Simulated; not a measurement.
# How much do the gradients of KCdCO₃F depend on the method?

Cell: a measured structure from the Crystallography Open Database (COD) whose atoms were relaxed with PBE, the cell held.

Space group P-6m2 (No. 187); a = 5.1324, c = 4.4324 Å, γ = 120.00°.

| site | Wyckoff | site symmetry | x | y | z |
| --- | --- | --- | --- | --- | --- |
| K | 1a | -6m2 | 0.0000 | 0.0000 | 0.0000 |
| Cd | 1f | -6m2 | 0.6667 | 0.3333 | 0.5000 |
| C | 1d | -6m2 | 0.3333 | 0.6667 | 0.5000 |
| O | 3k | mm2 | 0.1879 | 0.3758 | 0.5000 |
| F | 1e | -6m2 | 0.6667 | 0.3333 | 0.0000 |

One atom of each set is listed.

First run. All values are calculated (DFT, PBE, plane waves and PAW, scalar-relativistic, 420 eV cutoff, Γ-centred 5×5×5 k-points, Fermi–Dirac smearing 0.02 eV), not measured.

| site | V_zz (10²¹ V/m²) | η |
| --- | --- | --- |
| K | -2.56 | 0.00 |
| Cd | -3.97 | 0.00 |
| C | 2.62 | 0.00 |
| O | 10.53 | 0.52 |
| F | 10.76 | 0.00 |

Second run. The same atoms and settings, except that the functional is r2SCAN and the cutoff is 500 eV.

Task: Given the first result, estimate the second.

Result: 

```tsv
site	V_zz	η	change of V_zz
K	-2.71	0.00	-0.15
Cd	-4.73	0.00	-0.76
C	3.14	0.00	+0.52
O	10.99	0.56	+0.46
F	9.90	0.00	-0.86
```

The largest change of V_zz is on F, from 10.76 to 9.90. In per cent, |V_zz| changes by +6 on K, +19 on Cd, +20 on C, +4 on O, -8 on F (all sites that start above 0.5).

Without spin–orbit coupling (the program notes it for Cd) the gradients can shift by some per cent, and by up to a factor of two, as the program warns. The database entry as given showed forces above 3 eV/Å or a pressure above 30 GPa, though relaxing it moves no atom far.
For the second run: The largest force is 0.5 eV/Å, so the atoms aren't at the calculated equilibrium and relaxing them would move these values.

Time and hardware: of two timed runs behind this (inputs of 7 atoms), the shorter took 23 s of wall time and the longer 30 s, on one thread of Arm Neoverse V1. Launch command: `dft run input.yaml --threads 1 --pin off --max-ram 3072MiB --backend cpu --events-out ev --progress --plain --runs-dir out`. The hosts were shared with other jobs. The program was a development build.
